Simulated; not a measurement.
Calculated coordination and Ca-43 quadrupole coupling for Ca₂Si

Cell: a Materials Project structure (computed, not necessarily an observed phase), atoms as given.

Space group Pnma (No. 62); a = 7.6055, b = 4.8322, c = 9.0219 Å.

```
site  Wyckoff  site symmetry       x       y       z
 Ca1       4c            .m.  0.3457  0.7500  0.0751
 Ca5       4c            .m.  0.0191  0.2500  0.1786
  Si       4c            .m.  0.7531  0.2500  0.6040
```

One atom of each set is listed.

The numbers come from a DFT calculation (PBE, plane waves and PAW, scalar-relativistic, 420 eV cutoff, Γ-centred 4×6×3 k-points, Fermi–Dirac smearing 0.02 eV).

Q(Ca-43) = -40.80 mb.

(1) Order the Ca environments from the weakest to the strongest quadrupole coupling.
A. Ca1: 4 Si at 2.99–3.06 Å, 8 Ca at 3.54–3.72 Å
B. Ca5: 3 Si at 3.11–3.25 Å; also 5 Ca at 3.54–3.60 Å, 2 Si at 3.56 Å

Results:

(1) B (0.931 MHz, η = 0.51), A (1.21 MHz, η = 0.03).

Like point charges on the first shell alone (each adding as 1/d³) would put Ca5 above Ca1: the kind of neighbour, the covalent part of each bond and the atoms beyond the first shell count as well.

With a gap of 0.3 eV on this mesh, small gradients can still move by 0.1 × 10²¹ V/m² or more as the k-mesh gets denser.

Time and hardware: the run behind this (12 atoms in its input) took 16 s (wall time) on one thread of Intel Xeon 6975P-C (Granite Rapids). Command: `dft run input.yaml --threads 1 --pin off --max-ram 2560MiB --backend cpu --events-out ev --progress --plain --runs-dir out`. The host was shared with other jobs. The program was a development build.
